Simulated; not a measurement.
# Gradients around a point defect in CsPbBr3 with iodine replacing Br

Defect: iodine replacing Br, neutral cell, 20 atoms; a supercell of CsPbBr3 (cubic perovskite type, Pm-3m) built from a structure deposited in the COD, with all atoms left at the host's positions.

```cif
data_Cs4Pb4IBr11
_symmetry_space_group_name_H-M 'I4/mmm'
_symmetry_Int_Tables_number 139
_cell_length_a 11.7400
_cell_length_b 11.7400
_cell_length_c 11.7400
_cell_angle_alpha 90.000
_cell_angle_beta 90.000
_cell_angle_gamma 90.000
loop_
_atom_site_label
_atom_site_type_symbol
_atom_site_symmetry_multiplicity
_atom_site_Wyckoff_symbol
_atom_site_fract_x
_atom_site_fract_y
_atom_site_fract_z
Cs Cs 8 h 0.7500 0.2500 0.5000
Pb5 Pb 4 e 0.5000 0.5000 0.7500
Pb6 Pb 4 d 0.0000 0.5000 0.7500
I I 2 a 0.5000 0.5000 0.5000
Br10 Br 4 c 0.5000 0.0000 0.0000
Br12 Br 2 b 0.5000 0.5000 0.0000
Br13 Br 16 n 0.5000 0.2500 0.7500
```

One atom of each set is listed; the run and its k-mesh use a cell of 20 atoms with edges of 10.17, 10.17, 10.17 Å.

All values are calculated (DFT, PBE, plane waves and PAW, scalar-relativistic, 420 eV cutoff, Γ-centred 2×2×2 k-points, Fermi–Dirac smearing 0.01 eV), not measured.

V_zz is the principal component of the electric field gradient with the largest magnitude, η = (V_xx − V_yy)/V_zz and C_Q = eQV_zz/h.

Moments used: Q(127I) = -688.2 mb; Q(133Cs) = -3.430 mb; Q(79Br) = 308.7 mb. A dash for C_Q marks nuclei without such a moment.

The last gradient column comes from a run on the pure host: its own cell of 5 atoms at the same lattice, PBE, 6×6×6 k-points, atoms as given. Small differences can come from the two k-meshes.

Task: What gradients do the nuclei at and around the defect feel?

Result: The run is not spin-polarised.

```
site  atoms alike  distance (Å)  V_zz (10²¹ V/m²)     η  C_Q (MHz)  V_zz (η) in the pure host
   I            1          0.00              28.9  0.00       -480             Br 20.4 (0.00)
 Pb5            2          2.94            -10.49  0.00          –                       0.00
  Cs            4          4.15            -0.037  0.13      0.003                       0.00
Br13            8          4.15             19.60  0.02        146                20.4 (0.00)
Br10            2          5.87             19.40  0.00        145                20.4 (0.00)
Br12            1          5.87             17.36  0.00        130                20.4 (0.00)
 Pb6            2          6.56            <0.005     –          –                       0.00
```

Against the pure host, among the host's own atoms, the gradient tensor moves most on Pb5 at 2.94 Å, by 10.49 along its most changed direction (V_zz from 0.00 to -10.49); on Pb6, the farthest listed (6.56 Å), it moves by 0.00.

The impurity has 2 Pb at 2.94 Å, angle 180°.

The defect repeats with the cell of 20 atoms, so it feels its images. Br10, Br12 and Pb6 lie about as near to a second image as to the first, so V_zz and η there (zeros too) aren't those beside a lone defect. This high-symmetry form of CsPbBr3 is unstable when cold, to tilts of the octahedra. The symmetry of the cell holds that distortion back, wholly or in part, and it would change the field gradients, the more the larger the distortion. Spin–orbit coupling is left out, which by the program's warning shifts gradients at and beside Pb by some per cent, and by up to a factor of two. The neighbours have not yet relaxed around the defect (largest force 0.79 eV/Å), and relaxing can change the values around it severalfold.

The run took 21 s of wall time (21 s of CPU time) and 1.4 GiB at its peak, on 1 thread of Intel Xeon 6975P-C (Granite Rapids) (x86_64; 4 cores open to the job, memory cap 3.0 GiB, no GPU), a shared host with a load of 0.3 a core.
